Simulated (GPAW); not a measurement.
Crystal: MoP.

```
Mo P
1.0
     3.22300    0.00000    0.00000
    -1.61150    2.79120    0.00000
     0.00000    0.00000    3.19100
Mo P
1 1
Direct
  0.00000 0.00000 0.00000
  0.33333 0.66667 0.50000
```

| Item | Value |
| --- | --- |
| Program | GPAW 26.7.0 |
| Task | relaxation of cell and atoms |
| Functional | BP86 |
| Dispersion | D3 |
| Potentials or basis | PAW data sets generated in the run's folder for this functional |
| Cutoff | 600 eV |
| Basis | pw |
| k mesh | 7 × 7 × 6 |
| Occupations | fermi-dirac, width 0.05 eV |
| Spin | no spin polarisation |

At the start: pressure -4.7 GPa; volume 14.35 Å³/atom.

Task: Where does the relaxation end?

Result: Over 4 steps the energy falls by 5.2 meV/atom and the volume is 14.07 Å³/atom (-2.0 %); space group P-6m2 (No. 187, to 0.05 Å).

Step by step:
```
step  energy change (eV)  largest force (eV/Å)  pressure (GPa)  volume (Å³)
   1              0.0000                0.0000           -4.71        28.71
   2             -0.0070                0.0000           -2.56        28.45
   3             -0.0102                0.0000            0.32        28.13
   4             -0.0103                0.0000            0.24        28.14
```

Final structure:
```xyz
2
Lattice="3.2102 0.0000 0.0000 -1.6051 2.7802 0.0000 0.0000 0.0000 3.1529" Properties=species:S:1:pos:R:3 pbc="T T T"
Mo    0.0000    0.0000    0.0000
P     0.0000    1.8534    1.5765
```

Caveat: the real-space grid changes only in steps as the cell moves; pairwise dispersion overbinds metals, which lowers pressure and volume.

Time and hardware: the BP86+D3 cell relaxation behind this (2 atoms in its input) took 30 s of wall time on one thread of Arm Neoverse V2. The host was shared, so the time is rough.
